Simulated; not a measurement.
**Convergence of RbO with the k-point mesh**

Computed with DFT PBEsol, scalar-relativistic, plane waves, PAW.

```yaml
crystal:
  lattice:
    - [-2.03808, 2.97425, 3.49736]
    - [2.13447, -2.97280, 3.55337]
    - [2.05695, 2.98605, -3.49614]
  atoms:
    - { symbol: Rb, position: [0.23992, 0.25355, 0.00560] }
    - { symbol: Rb, position: [0.74302, 0.74376, 0.99026] }
    - { symbol: O, position: [0.60577, 0.97434, 0.60237] }
    - { symbol: O, position: [0.38021, 0.98250, 0.37051] }
```

The plane-wave cutoff is 420 eV. The occupation rule is Gaussian smearing, 0.02 eV and the spin treatment is unpolarised.

The atoms stay fixed while the k-point mesh is varied. ΔE is the energy extrapolated to zero smearing, less that of the reference run (6×6×8). The cell was strained and its atoms displaced at random, so that forces don't vanish. The meshes are Γ-centred. Pressure is positive in compression.

(1) One run gave ΔE = 0.59 meV/atom and P = 1.23 GPa. Which k-point mesh did it use, of 1×1×1, 2×2×2, 2×4×4, 4×4×4, 4×4×6, 4×6×6?

Answers

(1) 2×4×4. All runs:

| mesh | ΔE (meV/atom) | P (GPa) | largest change of a force component (eV/Å) | gap on mesh (eV) | irreducible points |
| --- | --- | --- | --- | --- | --- |
| 1×1×1 | 104 | 1.87 | 0.953 | 1.393 | 1 |
| 2×2×2 | 6.50 | 1.35 | 0.102 | 1.316 | 8 |
| 2×4×4 | 0.59 | 1.23 | 0.018 | 1.326 | 20 |
| 4×4×4 | 0.03 | 1.21 | 0.001 | 1.328 | 36 |
| 4×4×6 | -0.03 | 1.21 | 0.000 | 1.328 | 52 |
| 4×6×6 | -0.01 | 1.21 | 0.000 | 1.328 | 76 |
| 6×6×8 | 0.00 | 1.21 | 0.000 | 1.328 | 148 |

Timing: 7 timed runs behind this (PBEsol single point; inputs of 4 atoms) took 0.47 to 9.8 s of wall time each (median 2 s), on 2 threads (processor not recorded). The program was a development build.
